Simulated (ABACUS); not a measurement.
# LiPb: equation of state with PBE

LiPb:

```
CELL_PARAMETERS angstrom
3.52200 0.00000 0.00000
0.00000 3.52200 0.00000
0.00000 0.00000 3.52200
ATOMIC_POSITIONS crystal
Pb 0.00000 0.00000 0.00000
Li 0.50000 0.50000 0.50000
```

| Quantity | Value |
| --- | --- |
| Program | ABACUS 3.10.1 |
| Task | equation of state |
| Functional | PBE |
| Potentials or basis | PseudoDojo NC SR 0.4.1 PBE standard |
| Cutoff | 1007 eV |
| Density cutoff | 4027 eV |
| Basis | plane waves |
| k mesh | 8 × 8 × 8 |
| Occupations | fermi-dirac, width 0.05 eV |
| Spin | no spin polarisation |
| Radial cutoff of the potentials (pseudo_rcut) | 10 bohr |
| SCF threshold on the density | 1e-08 |
| Max SCF steps | 100 |
| Eigensolver | dav |
| Mixing | broyden |
| Mixing share | 0.7 |
| Symmetry key | 1 |
| Bands | 13 |

```
Equilibrium volume                      : 22.85 Å³/atom
Bulk modulus                            : 32 GPa
Pressure derivative of the bulk modulus : 4.1
```

Energy against volume, from the lowest point:
| volume (Å³/atom) | energy (meV/atom) |
| --- | --- |
| 20.534 | 27.95 |
| 20.971 | 17.72 |
| 21.407 | 10.04 |
| 21.844 | 4.67 |
| 22.281 | 1.39 |
| 22.718 | 0.00 |
| 23.155 | 0.32 |

All runs of the series together: 28 s on 4 threads of AMD EPYC 7B13 (Zen 3), on a shared host.

Spin-orbit coupling is left out, which matters for the levels of Pb. PBE usually gives volumes a little too large and moduli too small.
